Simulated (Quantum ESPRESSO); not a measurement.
## WO3: dielectric tensor and Born charges under several settings

```
CELL_PARAMETERS angstrom
3.80620 0.00000 0.00000
0.00000 3.80620 0.00000
0.00000 0.00000 3.80620
ATOMIC_POSITIONS crystal
W 0.00000 0.00000 0.00000
O 0.50000 0.00000 0.00000
O 0.00000 0.50000 0.00000
O 0.00000 0.00000 0.50000
```

The cell comes from a database or a generator and needn't be the stable form of this composition.

All runs used Quantum ESPRESSO 7.5; potentials GBRV 1.5 PBEsol; given cell; no spin polarisation; cutoff 762 eV; occupations smeared at first, fixed for the response.

```tsv
level	k mesh (s: shifted)	pressure (GPa)	ε∞ (diagonal)	Born charge of atom 1 (e)	sum of the Born charges (e)
PBEsol	2 × 2 × 2s	0.0	6.55	10.35	1.49
PBEsol	4 × 4 × 4s	0.5	8.01	11.95	0.37
PBEsol	6 × 6 × 6s	0.5	8.70	12.74	0.07
PBEsol	8 × 8 × 8s	?	?	?	?
PBEsol	10 × 10 × 10s	0.5	9.13	13.19	0.01
```

Q: What stands in the row left open?

A: Pressure 0.5 GPa; ε∞ 8.99; Born charge of atom 1 13.07 e; sum of the Born charges 0.02 e.

Caveats: some runs use coarse meshes.

Run times: 5 timed runs behind this (inputs of 4 atoms) took 3.3 to 20 min of wall time each (median 7.2 min), on one thread of Intel Xeon at 2.5 GHz (Skylake/Cascade Lake). The hosts were shared with other jobs, which can slow a run.
